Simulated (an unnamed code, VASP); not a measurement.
# CdTe: VASP beside the unnamed code

```
Cd Te
1.0
     0.06410    3.20500    3.20500
     3.20500    0.06410    3.20500
     3.26910    3.26910    0.00000
Cd Te
1 1
Cartesian
  0.0000 0.0000 0.0000
  4.9036 4.9036 4.8075
```

Change from the starting cell: xy shear strain of +4 %.

Alike in both runs: task single point; functional PBE; k mesh 10 × 10 × 10; occupations fermi-dirac, width 0.08 eV; no spin polarisation.

|  | VASP | unnamed code |
| --- | --- | --- |
| version | VASP 6.6.1 | unnamed code |
| potentials or method | VASP PAW PBE potentials, release 64 (Cd, Te), cutoff 520 eV | all-electron LAPW, scalar-relativistic |

```tsv
	VASP	unnamed code	unnamed code less VASP
pressure (GPa)	4.5	4.4	-0.13
largest component of the traceless stress (GPa)	1.85	1.83	-0.020
rms of the force components (eV/Å)	0.185	0.182	-0.0033
```

Atom by atom the forces differ by 0.003 eV/Å (rms over components). The unnamed code ran all-electron here, so the differences hold the error of VASP's frozen core and of both bases.
